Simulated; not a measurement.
Debugging a breakdown of dispersion, smearing and cutoff terms of LaBi2Au, space group P4/nmm (Python API).

The script, `labi2au.py`:
```python
'''Taking single terms out of the free energy of LaBi2Au.'''

import dft as az

KMESH = (5, 5, 3)
SMEARING = 'Marzari-Vanderbilt'
SIGMA = 0.05
N_EMPTY = -2

cell = (
    az.Lattice.from_parameters(4.736807, 4.736807, 10.150142, alpha=90, beta=90, gamma=90)
    .space_group(129, hermann_mauguin='P4/nmm', origin_choice=1)
    .atom('La', [0.5, 0.0, 0.233428])
    .atom('Bi', [0.0, 0.5, 0.186157])
    .atom('Bi', [0.0, 0.0, 0.5])
    .atom('Au', [0.0, 0.0, 0.0])
)

job = (
    cell.calculation()
    .kpoints(mesh=KMESH, center='gamma')
    .occupations(SMEARING, width=SIGMA)
    .scf(extra_bands=N_EMPTY)
)
with_term = job.functional('pbesol', dispersion='d3bjatm').basis(380).cutoff_correction(630).run(threads=1, pin='off').report
without = job.functional('pbesol').basis(380).run(threads=1, pin='off').report
finer = job.functional('pbesol').basis(630).run(threads=1, pin='off').report
removed = az.free_energy_without(with_term, az.EnergyTerm.DISPERSION)
print(f'dispersion term            {with_term["components"]["e_disp"]:.5f} eV')
print(f'F less dispersion          {removed:.5f} eV, run without it {without["free_energy_ev"]:.5f} eV')
print(f'F less smearing term       {az.free_energy_without(without, az.EnergyTerm.SMEARING):.5f} eV')
print(f'estimated gain to 630 eV   {with_term["cutoff_correction"]["energy_ev"]:.5f} eV, found {finer["free_energy_ev"] - without["free_energy_ev"]:.5f} eV')
```

```console
$ python labi2au.py
Traceback (most recent call last):
  File "labi2au.py", line 25, in <module>
    with_term = job.functional('pbesol', dispersion='d3bjatm').basis(380).cutoff_correction(630).run(threads=1, pin='off').report
                ~~~~~~~~~~~~~~~~~~~~~~~~~~~~~~~~~~~~~~~~~~~~~~~~~~~~~~~~~~~~~~~~~~~~~~~~~~~~~~~~~~~~^^^^^^^^^^^^^^^^^^^^^^
  ...
dft.RefusalError: YAML parse error: error: line 28 column 18: invalid u64
  --> <input>:28:18
   |
26 |   dispersion: d3bjatm
27 | scf:
28 |   n_extra_bands: -2
   |                  ^ invalid u64
29 |   occupations:
30 |     method: cold
   |
$ echo $?
1
```
(Library frames cut from the traceback.)

What is wrong, and how is it mended?

The fault: a negative count of extra bands. The correction:

```diff
--- before
+++ after
@@ -7,3 +7,2 @@
 SIGMA = 0.05
-N_EMPTY = -2
 
@@ -22,3 +21,2 @@
     .occupations(SMEARING, width=SIGMA)
-    .scf(extra_bands=N_EMPTY)
 )
```

After the fix:

```console
$ python labi2au.py
DeckWarning: basis.ecutwfc = 380 eV is below the records' recommended 420 eV, and the density's cutoff is lower with it unless basis.ecutrho_ratio is high enough to keep the records' density cutoff: compare with a run at a higher cutoff
dispersion term            -4.04321 eV
F less dispersion          -87310.08393 eV, run without it -87310.08393 eV
F less smearing term       -87310.08822 eV
estimated gain to 630 eV   -0.01414 eV, found -0.01398 eV
```
(Warnings from the package without file and line.)

Reading the output:
- Absolute energies stand on the zero of these potentials, so only differences at equal settings mean something. A total without «per atom» is that of the whole cell that was run.
- The cutoff lies under the one recommended for these potentials in some of the runs.
- Dispersion corrections can be off by several per cent in the lattices of metals, and by several GPa in the pressure at a fixed cell.
- For a metal this k-point mesh is coarse: on a finer one energies can move by several to tens of meV an atom and pressures by half a GPa or more, differences at one mesh by less.
- Spin-orbit coupling, which matters for elements this heavy, is left out.
- This cell is a computed structure, which may not be the phase found in nature.
- The whole script took 40 s on 1 thread of Arm Neoverse V2 (shared host), peak memory 0.77 GiB.
